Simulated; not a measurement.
# Sn (Immm): equation of state

How stiff is Sn in PBEsol, and what volume does it want? The cell is scaled to several volumes.

Everything below comes from runs of the program. Logs are shortened: lines on timing, memory, paths and dates and some standing lists are left out, and cuts for length are marked.

### Step 1. The crystal as given

The structure is orthorhombic, space group Immm (No. 71). The conventional cell has a = 3.453 Å, b = 3.551 Å, c = 4.677 Å, α = 90.00°, β = 90.00°, γ = 90.00°. Sn (site symmetry mmm) is surrounded by 12 Sn at 3.41 to 3.55 Å.

This isn't the form of Sn at room conditions, which is tetragonal (white tin).

### Step 2. Single point, PBEsol, 26.95 Å³/atom (volume scaled by 0.94)

The input, input.yaml:

```yaml
crystal:
  lattice:
    - [-1.6912936206, 1.7393011766, 2.2906073406]
    - [1.6912936206, -1.7393011766, 2.2906073406]
    - [1.6912936206, 1.7393011766, -2.2906073406]
  atoms:
    - { symbol: Sn, position: [0.0, 0.0, 0.0] }
hamiltonian:
  xc: pbesol
  pseudopotentials: { kind: paw }
kpoints:
  mp_grid: { grid: [11, 11, 11] }
scf:
  occupations: { method: fermi_dirac, width: 0.05 }
output:
  forces: true
  stress: true
  eigenvalues: true
  write_density: true
  write_potential: true
  elf: true
  volumetric_format: npy
```

Potentials or basis: built-in PAW.

The run is started by

```
dft run input.yaml --threads 2 --pin off --max-ram 5632MiB --backend cpu --events-out ev --progress --plain --runs-dir out
```

Output:

```text
Warning: RAYON_NUM_THREADS=2 ignored (pool sized by the plan → 2); use --threads N
Engine: dft, aarch64-unknown-linux-gnu
Pseudopotentials: kind: paw
Pseudopotential: Sn, paw, valence charge 14, recommended cutoff 420 eV (normal), Sn.paw
Functional definition: PBEsol
  exchange = pbesol_x
  correlation = pbesol_c
Crystal: 1 atoms, lattice volume = 26.953 Å³
Basis set: ecut = 420 eV, 535 PW (Γ), exchange–correlation on 48×48×48 points (8 copies of the dense FFT grid, shifted against one another)
Bands: 11, of which v1, the nominal top of the filled ones, is band 7 counted from 1 (6 counted from 0)
Symmetry: 8 space group operations
Space group: Immm (ITA 71), of the structure as read, at distance tolerance 3.0e-5 Å
k-points: 216 of 1331
Non-local potential: Sn, projectors of the file, l = 0: 2, l = 1: 2, l = 2: 2, l = 3: 2
PAW form: soft (Blöchl's): semilocal exchange-correlation on the pseudo side does not see the compensation charge
PAW frozen core: Sn, regenerated for the run's functional, and the local potential with it (the file was generated under x = pbe(κ = 0.804, μ = 0.2195149727645171), c = pbe(β = 0.06672455060314922))
PAW one-centre angular grid: Sn, 590 points (default); XC on 64 Gauss nodes
Initial density: superposition of atomic densities (neutral atoms: chi_scale 0, normalization atom), corrected by the library's trained network
Initial wavefunctions: pseudopotential atomic-orbital guess
Functional: x = pbesol(κ = 0.804, μ = 0.12345679012345678), c = pbesol(β = 0.046)
SCF iter   1: F=—  HF=-5949.759940 eV  |F-HF|=—  |Δ(HF+E_count)|=         —  Δρ=2.78e-3  dr2=1.08e-3  ethr=1.77e-3  ⟨swp⟩=5.7  Hψ=14450  notcnv=0
preconditioner: auto → none  [metal: Δε(μ)=0.086 eV  Ē_g=23.025 eV  σ=0.050 eV  W_gap=0.39  n_scr=8 (ndim 8)  ℏωp=26.8 eV  f_vac=0.000  D(μ)=0.46/eV (n_scr^D=0)  sad-step TF]
SCF iter   2: F=—  HF=-5949.758949 eV  |F-HF|=—  |Δ(HF+E_count)|=   9.91e-4  Δρ=1.59e-3  dr2=3.83e-4  ethr=7.71e-6  ⟨swp⟩=1.8  Hψ=4315  notcnv=0
SCF iter   3: F=—  HF=-5949.758840 eV  |F-HF|=—  |Δ(HF+E_count)|=   1.09e-4  Δρ=5.39e-4  dr2=5.94e-5  ethr=2.74e-6  ⟨swp⟩=2.0  Hψ=3842  notcnv=0
SCF iter   4: F=—  HF=-5949.758791 eV  |F-HF|=—  |Δ(HF+E_count)|=   4.94e-5  Δρ=1.03e-4  dr2=2.17e-6  ethr=4.24e-7  ⟨swp⟩=2.0  Hψ=3810  notcnv=0
iter 5 did not close the SCF: its close was put off for the readings that it lacked (scf_convergence_deferred on its scf_iter line)
SCF iter   5: F=-5949.758788 eV  HF=-5949.758788 eV  |F-HF|=2.29e-8  |Δ(HF+E_count)|=   2.18e-6  Δρ=9.14e-6  dr2=1.36e-8  ethr=1.55e-8  ⟨swp⟩=2.0  Hψ=3842  notcnv=0
SCF iter   6: F=-5949.758788 eV  HF=-5949.758788 eV  |F-HF|=2.48e-9  |Δ(HF+E_count)|=   1.11e-8  Δρ=2.70e-6  dr2=1.76e-9  ethr=9.69e-11  ⟨swp⟩=6.1  Hψ=12731  notcnv=0
SCF 1 converged in 6 iterations: F = -5949.758788 eV  dr2 = 1.76e-9
SCF converged after 6 iterations
Free energy (F): -5949.758788 eV
Harris-Foulkes:  -5949.758788 eV  (|F-HF|=2.48e-9)
Internal energy: -5949.754900 eV  (E = F + TS)
E sigma→0 (E₀):  -5949.756844 eV
Entropy (-TS):   -0.003888 eV (-3.888 meV/atom)
Fermi energy:    10.856666 eV
--- Per-component energies (eV) ---
  E_band       = -80.355304
  E_kinetic    = 186.474562
  E_local      = -819.754186  (includes V_loc(G=0)·N_el)
  E_nonlocal   = -30.943650
  E_hartree    = 516.483997
  E_xc         = -379.829764
  E_vxc        = -97.473921  (∫ρ·V_xc dr)
  E_paw        = -4063.204044  (= ΣΔE_a)
  E_vpaw       = -351.628032  (= ΣTr[D̂ρ^β])
  E_aug_tail   = -0.000000  (compensation charges beyond the density's cutoff)
  E_ewald      = -1359.266655
  E_core_change = 0.284840  (= ΣΔE_core)
  E_smearing   = -0.003888  (= −TS)
  E_closure    = 0.000000  (closes the sum)
  Σ components = -5949.758788   (vs F -5949.758788, Δ=0.00e0)
--- Forces (eV/Å), atoms counted from 1 ---
  atom   1  Sn     0.00000000     0.00000000     0.00000000
  max |Σ_I F_I| component: 2.47e-32 eV/Å
--- Stress (GPa, compression-positive) ---
       -0.019996      -0.000000       0.000000
       -0.000000      -1.848641       0.000000
        0.000000       0.000000      -0.487339
  P = ⅓ Tr σ = -0.7853 GPa (-7.853 kbar)
--- Band table (eV; the first three rows and the last of 216) ---
  k-point 0: bands = ["-10.6197", "-10.6022", "-10.5778", "-10.5406", "-10.4984", "-0.3362", "18.3811", "18.5269", "18.9819", "21.5746", "22.3589"]
  k-point 1: bands = ["-10.6202", "-10.5927", "-10.5670", "-10.5437", "-10.4972", "-0.1159", "17.5406", "17.5416", "18.0344", "20.3085", "23.0079"]
  k-point 2: bands = ["-10.6359", "-10.5587", "-10.5522", "-10.5373", "-10.4889", "0.5460", "15.8215", "15.9486", "16.2557", "18.9574", "20.0521"]
  k-point 215: bands = ["-10.6721", "-10.6256", "-10.4538", "-10.4211", "-10.4181", "6.5693", "7.7000", "11.7195", "12.2439", "15.7468", "17.7041"]
```

Wall time 2.5 s (2 threads of Arm Neoverse V2, shared host); peak memory 0.34 GiB.

What came out:

- Free energy: -5949.7588 eV
- Pressure: -0.8 GPa
- Band gap on the k mesh: none (metal or under the smearing width)

Caveat: the PAW data sets come from PBE, with cores solved anew for the run's functional, which leaves a small shift of forces and pressure.

### Step 3. Single point, PBEsol, 27.53 Å³/atom (volume scaled by 0.96)

Edit input.yaml of step 2 so:

```diff
@@ -2,5 +2,5 @@
   lattice:
-    - [-1.6912936206, 1.7393011766, 2.2906073406]
-    - [1.6912936206, -1.7393011766, 2.2906073406]
-    - [1.6912936206, 1.7393011766, -2.2906073406]
+    - [-1.7032045314, 1.75155018, 2.3067389097]
+    - [1.7032045314, -1.75155018, 2.3067389097]
+    - [1.7032045314, 1.75155018, -2.3067389097]
   atoms:
```

Potentials or basis: built-in PAW.

The run is started by

```
dft run input.yaml --threads 2 --pin off --max-ram 5632MiB --backend cpu --events-out ev --progress --plain --runs-dir out
```

Run time: 2.6 s. Hardware: 2 threads of Arm Neoverse V2, shared host; peak memory 0.34 GiB.

Results (log left out):

```yaml
Free_energy: -5949.7541 eV
Pressure: -1.8 GPa
Band_gap_on_the_k_mesh: none (metal or under the smearing width)
```

Caveat: the PAW data sets come from PBE, with cores solved anew for the run's functional, which leaves a small shift of forces and pressure.

### Step 4. Single point, PBEsol, 28.10 Å³/atom (volume scaled by 0.98)

The input, input.yaml:

```yaml
crystal:
  lattice:
    - [-1.7149511408, 1.7636302181, 2.3226479567]
    - [1.7149511408, -1.7636302181, 2.3226479567]
    - [1.7149511408, 1.7636302181, -2.3226479567]
  atoms:
    - { symbol: Sn, position: [0.0, 0.0, 0.0] }
hamiltonian:
  xc: pbesol
  pseudopotentials: { kind: paw }
kpoints:
  mp_grid: { grid: [11, 11, 11] }
scf:
  occupations: { method: fermi_dirac, width: 0.05 }
output:
  forces: true
  stress: true
  eigenvalues: true
```

The run is started by

```
dft run input.yaml --threads 2 --pin off --max-ram 5632MiB --backend cpu --events-out ev --progress --plain --runs-dir out
```

Run time: 1.9 s. Hardware: 2 threads of Arm Neoverse V2, shared host; peak memory 0.34 GiB.

Results (log left out):

```yaml
Free_energy: -5949.7458 eV
Pressure: -2.8 GPa
Band_gap_on_the_k_mesh: none (metal or under the smearing width)
```

Caveat: the PAW data sets come from PBE, with cores solved anew for the run's functional, which leaves a small shift of forces and pressure.

### Step 5. Single point, PBEsol, 28.67 Å³/atom

Edit input.yaml of step 4 so:

```diff
@@ -2,5 +2,5 @@
   lattice:
-    - [-1.7149511408, 1.7636302181, 2.3226479567]
-    - [1.7149511408, -1.7636302181, 2.3226479567]
-    - [1.7149511408, 1.7636302181, -2.3226479567]
+    - [-1.726539, 1.775547, 2.338342]
+    - [1.726539, -1.775547, 2.338342]
+    - [1.726539, 1.775547, -2.338342]
   atoms:
```

The run is started by

```
dft run input.yaml --threads 2 --pin off --max-ram 5632MiB --backend cpu --events-out ev --progress --plain --runs-dir out
```

Wall time 1.9 s (2 threads of Arm Neoverse V2, shared host); peak memory 0.34 GiB.

The run converged. Its results:

```yaml
Free_energy: -5949.7343 eV
Pressure: -3.6 GPa
Band_gap_on_the_k_mesh: none (metal or under the smearing width)
```

Caveat: the PAW data sets come from PBE, with cores solved anew for the run's functional, which leaves a small shift of forces and pressure.

### Step 6. Single point, PBEsol, 29.25 Å³/atom (volume scaled by 1.02)

Edit input.yaml of step 5 so:

```diff
@@ -2,5 +2,5 @@
   lattice:
-    - [-1.726539, 1.775547, 2.338342]
-    - [1.726539, -1.775547, 2.338342]
-    - [1.726539, 1.775547, -2.338342]
+    - [-1.7379733663, 1.7873059321, 2.3538281599]
+    - [1.7379733663, -1.7873059321, 2.3538281599]
+    - [1.7379733663, 1.7873059321, -2.3538281599]
   atoms:
```

Potentials or basis: built-in PAW.

The run is started by

```
dft run input.yaml --threads 2 --pin off --max-ram 5632MiB --backend cpu --events-out ev --progress --plain --runs-dir out
```

It took 2 s on 2 threads of Arm Neoverse V2, shared host; peak memory 0.34 GiB.

The run converged. Its results:

```
Free energy            : -5949.7201 eV
Pressure               : -4.3 GPa
Band gap on the k mesh : none (metal or under the smearing width)
```

Caveat: the PAW data sets come from PBE, with cores solved anew for the run's functional, which leaves a small shift of forces and pressure.

### Step 7. Single point, PBEsol, 29.82 Å³/atom (volume scaled by 1.04)

Edit input.yaml of step 6 so:

```diff
@@ -2,5 +2,5 @@
   lattice:
-    - [-1.7379733663, 1.7873059321, 2.3538281599]
-    - [1.7379733663, -1.7873059321, 2.3538281599]
-    - [1.7379733663, 1.7873059321, -2.3538281599]
+    - [-1.7492592239, 1.79891214, 2.3691131866]
+    - [1.7492592239, -1.79891214, 2.3691131866]
+    - [1.7492592239, 1.79891214, -2.3691131866]
   atoms:
```

The run is started by

```
dft run input.yaml --threads 2 --pin off --max-ram 5632MiB --backend cpu --events-out ev --progress --plain --runs-dir out
```

It took 2 s on 2 threads of Arm Neoverse V2, shared host; peak memory 0.34 GiB.

Results (log left out):

```yaml
Free_energy: -5949.7034 eV
Pressure: -5.0 GPa
Band_gap_on_the_k_mesh: none (metal or under the smearing width)
```

Caveat: the PAW data sets come from PBE, with cores solved anew for the run's functional, which leaves a small shift of forces and pressure.

### Step 8. Single point, PBEsol, 30.39 Å³/atom (volume scaled by 1.06)

Edit input.yaml of step 7 so:

```diff
@@ -2,5 +2,5 @@
   lattice:
-    - [-1.7492592239, 1.79891214, 2.3691131866]
-    - [1.7492592239, -1.79891214, 2.3691131866]
-    - [1.7492592239, 1.79891214, -2.3691131866]
+    - [-1.7604013028, 1.810370488, 2.3842034864]
+    - [1.7604013028, -1.810370488, 2.3842034864]
+    - [1.7604013028, 1.810370488, -2.3842034864]
   atoms:
```

The run is started by

```
dft run input.yaml --threads 2 --pin off --max-ram 5632MiB --backend cpu --events-out ev --progress --plain --runs-dir out
```

Run time: 2 s. Hardware: 2 threads of Arm Neoverse V2, shared host; peak memory 0.34 GiB.

Results (log left out):

```
Free energy            : -5949.6846 eV
Pressure               : -5.5 GPa
Band gap on the k mesh : none (metal or under the smearing width)
```

Caveat: the PAW data sets come from PBE, with cores solved anew for the run's functional, which leaves a small shift of forces and pressure.

### Step 9. Equation of state, PBEsol

Potentials or basis: built-in PAW.

No new run: the results of the series are fitted here.

What came out:

- Equilibrium volume: 26.57 Å³/atom (rough: see the caveat)
- Bulk modulus at fixed shape and positions: 57 GPa (rough)

Energy against volume, from the lowest point:
| volume (Å³/atom) | energy (meV/atom) |
| --- | --- |
| 26.953 | 0.00 |
| 27.526 | 4.73 |
| 28.100 | 13.03 |
| 28.673 | 24.47 |
| 29.247 | 38.70 |
| 29.820 | 55.38 |
| 30.394 | 74.22 |

Caveat: the minimum lies near or beyond the end of the volumes run; the cell was scaled at fixed shape and fractional positions, which overstates the stiffness of a crystal with free parameters, most of all of layers and chains.
